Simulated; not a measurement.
# LiTiO2: a trial structure relaxed

Aim: relax LiTiO2 from this start, structure listed in a database for this formula (I4_1/amd, No. 141), and see where it ends.

Program: an electronic-structure code. Level of theory: DFT PBE, scalar-relativistic, plane waves, PAW. These are calculated values, not measurements.

**1. The starting structure**

The structure is tetragonal, space group I4_1/amd (No. 141). Conventional cell: a = 4.046 Å, b = 4.046 Å, c = 8.415 Å, α = 90.00°, β = 90.00°, γ = 90.00°. Li (site symmetry -4m2) is surrounded by 6 O at 2.02 to 2.11 Å. Ti (site symmetry -4m2) has 6 O at 2.02 to 2.10 Å in its first shell of neighbours. O (site symmetry 2mm) is surrounded by 3 Ti at 2.02 to 2.10 Å and 3 Li at 2.02 to 2.11 Å.

Structure file:

```xyz
8
Lattice="-2.0230 2.0230 4.2077 2.0230 -2.0230 4.2077 2.0230 2.0230 -4.2077" Properties=species:S:1:pos:R:3 pbc="T T T"
Li    0.0000    0.0000    4.2077
Li    2.0230    0.0000    2.1038
Ti    0.0000    0.0000    0.0000
Ti    0.0000    2.0230    2.1038
O     0.0000    0.0000    2.1023
O     0.0000    2.0230    0.0015
O     0.0000    2.0230    4.2062
O     0.0000    0.0000    6.3130
```

(A quick probe on a coarse mesh, which set the mesh and smearing, is not shown.)

**3. Full relaxation**

Input file input.yaml:

```yaml
crystal:
  lattice:
    - [-2.0230372137, 2.0230372137, 4.2076817725]
    - [2.0230372137, -2.0230372137, 4.2076817725]
    - [2.0230372137, 2.0230372137, -4.2076817725]
  atoms:
    - { symbol: Li, position: [0.5, 0.5, 0.0] }
    - { symbol: Li, position: [0.25, 0.75, 0.5] }
    - { symbol: Ti, position: [0.0, 0.0, 0.0] }
    - { symbol: Ti, position: [0.75, 0.25, 0.5] }
    - { symbol: O, position: [0.24982148, 0.24982148, 0.0] }
    - { symbol: O, position: [0.50017852, 0.00017852, 0.5] }
    - { symbol: O, position: [0.99982148, 0.49982148, 0.5] }
    - { symbol: O, position: [0.75017852, 0.75017852, 0.0] }
basis:
  ecutwfc: 420
kpoints:
  mp_grid: { grid: [14, 14, 14] }
hamiltonian:
  xc: pbe
scf:
  occupations: { method: gaussian, width: 0.1 }
output:
  forces: true
  stress: true
  eigenvalues: true
relax:
  adjacent_minimum: "off"
  f_tol: 0.01
  max_steps: 80
  cell: { stress_tol: 0.05 }
```

Command:

```console
$ dft run input.yaml --threads 1 --pin off --max-ram 2560MiB --backend cpu --events-out ev --progress --plain --runs-dir out
```

What does the calculation give?

**Answer**, as computed:

Formation energies count from the elements, computed with the same settings in runs not shown here.

| quantity | value |
| --- | --- |
| cell (conventional) | a = 4.068 Å, b = 4.068 Å, c = 8.500 Å, α = 90.00°, β = 90.00°, γ = 90.00° |
| space group | I4_1/amd (No. 141) |
| volume | 8.79 Å³/atom |
| gap on the mesh | none (metal) |
| formation energy from the elements | -2.634 eV/atom |

In words: The space group stayed I4_1/amd, and from the first guess the volume went from 8.61 to 8.79 Å³/atom. With -2.63 eV/atom it lies under the elements, which doesn't yet make it stable against other compounds of them. A spin-polarised run here lost its starting moments, which speaks against magnetism, though one start doesn't rule it out.

Wall-clock times with 8 atoms in the input: PBE single point, 21 s; PBE cell relaxation, 4.9 min. They ran on one thread of Arm Neoverse V2. Each time covers all that its run computed. The hosts were shared with other jobs. The program was a development build.
